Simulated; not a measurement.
**CuI: frozen-core PAW against all-electron methods**

```
CELL_PARAMETERS angstrom
4.31000 0.00000 0.00000
-2.15500 3.73257 0.00000
0.00000 0.00000 7.09000
ATOMIC_POSITIONS crystal
Cu 0.33333 0.66667 0.00000
Cu 0.66667 0.33333 0.50000
I 0.33333 0.66667 0.38500
I 0.66667 0.33333 0.88500
```

Atom numbers follow the list: Cu1, Cu2, I3, I4.

The cell comes from COD entry 9008867, which wasn't checked; take it as a given geometry.

No spin–orbit coupling, which matters for the heavy atoms here.

All numbers are computed: DFT, LDA, PAW with the program's default frozen-core files, scalar-relativistic; DFT, LDA, all-electron PAW with datasets made for the crystal, scalar-relativistic; DFT, LDA, all-electron LAPW, scalar-relativistic.

For PAW: a Γ-centred 10×10×5 k mesh, Fermi–Dirac smearing of 0.05 eV, cutoff 420 eV, no spin polarisation; the PAW files were made with PBE, and the program remakes their frozen cores for this functional. The crystal-made all-electron datasets (AE datasets) take a cutoff of 220 eV at this cell. LAPW targets a basis error of 0.5 meV/atom. The runs share mesh, smearing and spin set-up. Plane-wave (PAW) pressures include the program's estimate of the Pulay term.

Stress and pressure are positive in compression.

Spin–orbit coupling is left out, which moves gradients at and beside heavy atoms by some per cent and at worst by a factor of two.

Levels count from the top of the valence band.

```json
{"quantity": "pressure (GPa)", "PAW": "-4.97", "AE datasets": "-4.97", "LAPW": "-4.97"}
{"quantity": "stress xx (GPa)", "PAW": "-4.82", "AE datasets": "-4.82", "LAPW": "-4.82"}
{"quantity": "stress zz (GPa)", "PAW": "-5.28", "AE datasets": "-5.27", "LAPW": "-5.27"}
{"quantity": "force on Cu1, z (eV/Å)", "PAW": "0.108", "AE datasets": "0.108", "LAPW": "0.108"}
{"quantity": "force on I3, z (eV/Å)", "PAW": "-0.108", "AE datasets": "-0.108", "LAPW": "-0.108"}
{"quantity": "band gap (eV)", "PAW": "0.921", "AE datasets": "0.923", "LAPW": "0.923"}
{"quantity": "highest filled level at A (eV)", "PAW": "-0.325", "AE datasets": "-0.325", "LAPW": "-0.325"}
{"quantity": "lowest empty level at A (eV)", "PAW": "2.088", "AE datasets": "2.089", "LAPW": "2.089"}
{"quantity": "highest filled level at M (eV)", "PAW": "-0.773", "AE datasets": "-0.773", "LAPW": "-0.773"}
{"quantity": "lowest empty level at M (eV)", "PAW": "2.564", "AE datasets": "2.565", "LAPW": "2.565"}
{"quantity": "highest filled level at Γ (eV)", "PAW": "0.000", "AE datasets": "0.000", "LAPW": "0.000"}
{"quantity": "lowest empty level at Γ (eV)", "PAW": "0.921", "AE datasets": "0.923", "LAPW": "0.923"}
{"quantity": "largest principal field gradient Vzz at Cu1 (10²¹ V/m²)", "PAW": "0.75", "AE datasets": "0.73", "LAPW": "–"}
{"quantity": "largest principal field gradient Vzz at I3 (10²¹ V/m²)", "PAW": "-2.93", "AE datasets": "-2.95", "LAPW": "–"}
```

PAW's pressure differs from the LAPW value by about 0.01 GPa or less.

Time and hardware: 3 timed runs behind this (inputs of 4 atoms) took 74 s to 5.3 min of wall time each, on one thread of Arm Neoverse V2. Launch command: `dft run input.yaml --threads 1 --pin off --max-ram 4096MiB --backend cpu --events-out ev --progress --plain --runs-dir out`. The hosts were shared, so the times are rough. The program was a development build.
